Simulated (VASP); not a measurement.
**AlAs (strained measured structure): one PBE single-point calculation in two programs**

```cif
data_structure
_symmetry_space_group_name_H-M 'P 1'
_symmetry_Int_Tables_number 1
_cell_length_a 4.1166
_cell_length_b 4.0148
_cell_length_c 4.1166
_cell_angle_alpha 60.815
_cell_angle_beta 58.371
_cell_angle_gamma 60.815
_cell_volume 48.05
loop_
_atom_site_label
_atom_site_type_symbol
_atom_site_fract_x
_atom_site_fract_y
_atom_site_fract_z
_atom_site_occupancy
Al1 Al 0.00000 0.00000 0.00000 1
As1 As 0.25000 0.25000 0.25000 1
```

Datasets and cutoffs are each program's own. VASP's cell holds 8 valence electrons and the unnamed code's 18. The unnamed code's stress includes a Pulay correction; VASP's doesn't.

Cutoffs: 520 eV in VASP, 420 eV in the unnamed code. k meshes: 8×8×8 and 8×8×8.

```tsv
	VASP	unnamed code
gap between bands v and c	1.37 eV	1.38 eV
least direct gap	1.50 eV	1.50 eV
pressure	-1.3 GPa	-1.5 GPa
```

Band v is the last that the valence electrons fill when counted band by band, and c is the next. Levels in eV from the top of v, the unnamed code:

| point | v−1 | v | c | c+1 |
| --- | --- | --- | --- | --- |
| Γ | 0.00 | 0.00 | 1.50 | 4.10 |
| X | -2.22 | -2.22 | 1.38 | 2.06 |
| K | -3.25 | -1.56 | 2.42 | 5.13 |
| L | -1.06 | -0.67 | 1.80 | 4.44 |
| W | -3.03 | -2.70 | 4.35 | 5.35 |

VASP:

```csv
point,v−1,v,c,c+1
Γ,0.00,0.00,1.50,4.08
X,-2.23,-2.23,1.37,2.06
K,-3.26,-1.56,2.41,5.13
L,-1.06,-0.68,1.80,4.43
W,-3.04,-2.71,4.34,5.34
```

Time and hardware: the PBE single point behind this (2 atoms in its input) took 34 s of wall time on one MPI rank of Intel Xeon Platinum 8488C. The command was `mpirun -np 1 vasp_std`. The host was shared with other jobs, which can slow a run.
